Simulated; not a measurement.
**Ni under changes of volume**

One of the cells (10.569 Å³/atom); the others are scaled copies at fixed shape and fractional positions:

```xyz
2
Lattice="2.4480 0.0000 0.0000 -1.2240 2.1201 0.0000 0.0000 0.0000 4.0728" Properties=species:S:1:pos:R:3 pbc="T T T"
Ni    1.2240    0.7067    3.0546
Ni    0.0000    1.4134    1.0182
```

This isn't the form of Ni at room conditions, which is fcc.

| Item | Value |
| --- | --- |
| Program | unnamed code |
| Functional | r2SCAN |
| Potentials or basis | all-electron LAPW, scalar-relativistic |
| Cutoff | 323 eV (chosen from the basis error) |
| Basis error allowed | 0.001 eV/atom |
| k mesh | 12 × 12 × 7 |
| Occupations | fermi-dirac, width 0.05 eV |
| Spin | collinear spin, ferromagnetic start |
| Starting moments | [1.0, 1.0] μB |

| volume (Å³/atom) | energy over the lowest point (meV/atom) | pressure (GPa) | moment (μB per cell) |
| --- | --- | --- | --- |
| 9.935 | 26.50 | 14.8 | 1.43 |
| 10.146 | 10.86 | 9.1 | 1.44 |
| 10.357 | 2.36 | 4.0 | 1.46 |
| 10.569 | 0.00 | -0.4 | 1.48 |
| 10.780 | ? | ? | ? |
| 10.992 | 10.74 | -7.7 | 1.53 |
| 11.203 | 22.72 | -10.8 | 1.55 |

**Question.** What does the run at 10.780 Å³/atom give?

**Answer.** Energy over the lowest point 3.03 meV/atom; pressure -4.3 GPa; moment 1.50 μB per cell.

Worked out: A Birch-Murnaghan fit of order 3 (a polynomial in V^(-2/3)) to the other rows has its minimum at 10.55 Å³/atom with B0 = V·E''(V) = 207 GPa and B' = 5.6 at fixed shape and positions, which overstates the stiffness. It gives 2.98 meV/atom at 10.780 Å³/atom, against the run's 3.03, and -dE/dV = -4.2 GPa, against -4.3. A straight line through the other rows of the moment, of slope 0.099 μB per Å³/atom, gives 1.51 μB, against the run's 1.50.

Energies are extrapolated to zero smearing.

Time and hardware: 7 timed runs behind this (r2SCAN single point; inputs of 2 atoms) took 42 to 49 s of wall time each (median 47 s), on 2 threads of Arm Neoverse V1. Launch command: `dft run input.yaml --threads 2 --pin off --max-ram 6144MiB --backend cpu --events-out ev --progress --plain --runs-dir out`. The hosts were shared with other jobs. The program was a development build.
